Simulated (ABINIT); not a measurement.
A run of ABINIT 10.8.3 (patched build) is set up as follows.

run.py

```python
import json, os
import numpy as np
from ase.constraints import FixSymmetry
from ase.optimize import LBFGS
from ase.filters import FrechetCellFilter
from ase.units import GPa
from ase.calculators.mixing import SumCalculator
from dftd4.ase import DFTD4
from ase.calculators.abinit import Abinit, AbinitProfile
from ase import Atoms

atoms = Atoms(['Rh', 'Ti'],
              cell=[[2.988, 0.0, 0.0], [0.0, 2.988, 0.0], [0.0, 0.0, 3.35]],
              scaled_positions=[[0.0, 0.0, 0.0], [0.5, 0.5, 0.5]],
              pbc=True)

profile = AbinitProfile(command='abinit', pp_paths=[os.path.abspath('pseudos')])
params = dict(
    pps='pawxml', xc='PBE',
    chksymtnons=0,
    tolsym=1e-05,
    ecut=435.3822,
    pawecutdg=870.7644,
    pawxcdev=0,
    kptopt=1,
    ngkpt=[9, 9, 8],
    nshiftk=1,
    shiftk=[0.0, 0.0, 0.0],
    ixc=11,
    nband=19,
    occopt=3,
    tsmear=0.05,
    nstep=100,
    tolvrs=1e-09,
    prtwf=0,
    prtden=0,
    ecutsm=0.5,
)

atoms.calc = SumCalculator([Abinit(profile=profile, directory='run', **params), DFTD4(method='pbe')])
atoms.set_constraint(FixSymmetry(atoms, symprec=1e-4))
opt = LBFGS(FrechetCellFilter(atoms), trajectory='opt.traj')
converged = opt.run(fmax=0.02, steps=30)
print('converged', converged)
print('cell (A)', np.round(atoms.cell[:], 5).tolist())
energy = atoms.get_potential_energy()
forces = atoms.get_forces()
stress = atoms.get_stress()
print(f'energy {energy:.6f} eV')
print('forces (eV/A)')
print(np.round(forces, 5))
print('stress (GPa, Voigt, tension positive)', np.round(stress / GPa, 4))
json.dump(dict(energy=energy, forces=forces.tolist(), stress=stress.tolist(), cell=atoms.cell.tolist(), frac=atoms.get_scaled_positions(wrap=False).tolist()), open('results.json', 'w'))
```

Potentials or basis: JTH PAW PBE v2.0.

Command:

```bash
$ python run.py
```

Q: Estimate the relaxed volume.

A: 14.63 Å³/atom.

Q: Predict the relaxed cell.

A: a = 2.937 Å, b = 2.937 Å, c = 3.391 Å, α = 90.00°, β = 90.00°, γ = 90.00°.

Q: Predict the space group after relaxing (to 0.05 Å).

A: P4/mmm (No. 123).

Q: What does it give for the band gap on the k mesh?

A: None (metal or under the smearing width).

Stress tensor (GPa, compression positive):
```
 0.06  0.00  0.00
 0.00  0.06  0.00
 0.00  0.00 -0.03
```

Caveat: the log and the count of SCF iterations are those of the last ABINIT call alone; pairwise dispersion overbinds metals, which lowers pressure and volume.

The PBE+D4 cell relaxation behind this (2 atoms in its input) needed 4.6 min (wall time) on one thread of Arm Neoverse V1. The host was shared, so the time is rough.
